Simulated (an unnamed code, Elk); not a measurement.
Volume dependence in SnO2 by APW+lo

```xyz
6
Lattice="4.7374 0.0000 0.0000 0.0000 4.7374 0.0000 0.0000 0.0000 3.1864" Properties=species:S:1:pos:R:3 pbc="T T T"
Sn    0.0000    0.0000    0.0000
Sn    2.3687    2.3687    1.5932
O     1.4478    1.4478    0.0000
O     0.9208    3.8165    1.5932
O     3.2895    3.2895    0.0000
O     3.8165    0.9208    1.5932
```

Atom numbers follow the list: Sn1, Sn2, O3, O4, O5, O6.

The geometry is COD entry 2101853, unchecked; take it as a test cell.

No spin–orbit coupling, which matters for the heavy atoms here.

Theory: DFT, PBE, all-electron APW+lo, Dirac cores, scalar-relativistic bands in Elk 11.2.3 with local patches.

The runs use a Γ-centred 4×4×6 k mesh, Fermi–Dirac smearing of 0.0272 eV, R·Kmax = 7.5 on the mean sphere radius, lmax = 10, no spin polarisation; the unnamed code's LAPW agrees with Elk's plain run of this crystal within 0.15 eV in the gap (where the two part, Elk's levels and gaps are left out).

Sphere radii are held at Sn 2.09, O 1.45 bohr in all runs.

```tsv
run	gap on the k mesh (eV)	sphere charge Sn1 (e)	Vzz Sn1 (10²¹ V/m²)	sphere charge O3 (e)	Vzz O3 (10²¹ V/m²)
V/V(cell) = 0.94	1.99	46.797	6.40	6.764	-10.06
V/V(cell) = 0.96	1.73	46.774	6.17	6.749	-10.35
V/V(cell) = 0.98	1.48	46.753	5.96	6.735	-10.63
V/V(cell) = 0.99	1.36	46.744	?	6.729	?
V/V(cell) = 1	1.24	46.734	5.76	6.722	-10.90
V/V(cell) = 1.01	1.12	46.725	?	6.716	-11.04
V/V(cell) = 1.02	1.01	46.717	5.57	6.709	-11.17
V/V(cell) = 1.04	0.79	46.700	5.39	6.697	-11.43
V/V(cell) = 1.06	0.59	46.685	5.22	6.686	-11.69
```

**Question.** Give the missing entry: row "V/V(cell) = 0.99", column "Vzz O3 (10²¹ V/m²)".

**Answer.** -10.77.

**Question.** Fill in "Vzz Sn1 (10²¹ V/m²)" for the row "V/V(cell) = 1.01".

**Answer.** 5.66.

**Question.** Give the missing entry: row "V/V(cell) = 0.99", column "Vzz Sn1 (10²¹ V/m²)".

**Answer.** 5.86.

Wall-clock times with 6 atoms in the input: unnamed code, 96 s on 2 threads of Arm Neoverse V2. The hosts were shared, and the unnamed code was a development build.
